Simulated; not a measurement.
Two runs on TaSe2

The cell is the one relaxed in the Materials Project (mp-11324), not relaxed further here; entries there can be hypothetical.

First run: DFT, r2SCAN, PAW with the program's default frozen-core files, scalar-relativistic.

Command: `dft run input.yaml --threads 1 --pin off --max-ram 4096MiB --backend cpu --events-out ev --progress --plain --runs-dir out` The run took 77 s on 1 thread of Intel(R) Xeon(R) Platinum 8259CL CPU @ 2.50GHz (Skylake/Cascade Lake), with other jobs on the host.

```yaml
crystal:
  lattice:
    - [3.5098476785, 0.0, 0.0]
    - [-1.7549238393, 3.039617253, 0.0]
    - [0.0, 0.0, 6.59959885]
  atoms:
    - { symbol: Ta, position: [0.0, 0.0, 0.0] }
    - { symbol: Se, position: [0.6666666667, 0.3333333333, 0.75339273] }
    - { symbol: Se, position: [0.3333333333, 0.6666666667, 0.24660727] }
kpoints:
  mp_grid: { grid: [11, 11, 5] }
  band_path:
    path:
      - [0.0, 0.0, 0.0]
      - [0.5, 0.0, 0.0]
      - [0.3333333333, 0.3333333333, 0.0]
      - [0.0, 0.0, 0.0]
      - [0.0, 0.0, 0.5]
      - [0.5, 0.0, 0.5]
      - [0.3333333333, 0.3333333333, 0.5]
      - [0.0, 0.0, 0.5]
      - [0.5, 0.0, 0.5]
    npoints: 14
scf:
  occupations: { method: fermi_dirac, width: 0.05 }
hamiltonian:
  xc: r2scan
  pseudopotentials: { kind: paw }
output:
  forces: true
  stress: true
  eigenvalues: true
  efg: { contact_densities: true }
  populations: true
  bader: true
  dos: { projected: true, de: 0.2, e_range: [-14, 8] }
  write_density: true
  write_potential: true
  elf: true
  volumetric_format: npy
```

Result: converged; pressure -0.17 GPa; largest force 0.014 eV/Å; 7 SCF iterations.

Spin polarisation is left out, and whether a magnetic state lies lower isn't shown here.

No spin–orbit coupling, which matters for the heavy atoms here.

A second input differs as follows:

```diff
@@ -5,5 +5,5 @@
     - [0.0, 0.0, 6.59959885]
   atoms:
-    - { symbol: Ta, position: [0.0, 0.0, 0.0] }
+    - { symbol: Ta, position: [0.0, 0.0, 0.0], spin: 2.0 }
     - { symbol: Se, position: [0.6666666667, 0.3333333333, 0.75339273] }
     - { symbol: Se, position: [0.3333333333, 0.6666666667, 0.24660727] }
@@ -24,4 +24,5 @@
 scf:
   occupations: { method: fermi_dirac, width: 0.05 }
+  max_iter: 75
 hamiltonian:
   xc: r2scan
@@ -33,9 +34,3 @@
   efg: { contact_densities: true }
   populations: true
-  bader: true
-  dos: { projected: true, de: 0.2, e_range: [-14, 8] }
-  write_density: true
-  write_potential: true
-  elf: true
-  volumetric_format: npy
```

Problem. What is wrong with it, and what does the program do?

Solution. The fault is a moment without spin polarisation. The run refused before any iteration. The log ends:
```
Error: inconsistent input (magnetization.spin_polarized): false but per-atom `spin:`, `per_species`, `initial_magnetization`, `magnetic_field`, or `spin_locking` is set
```
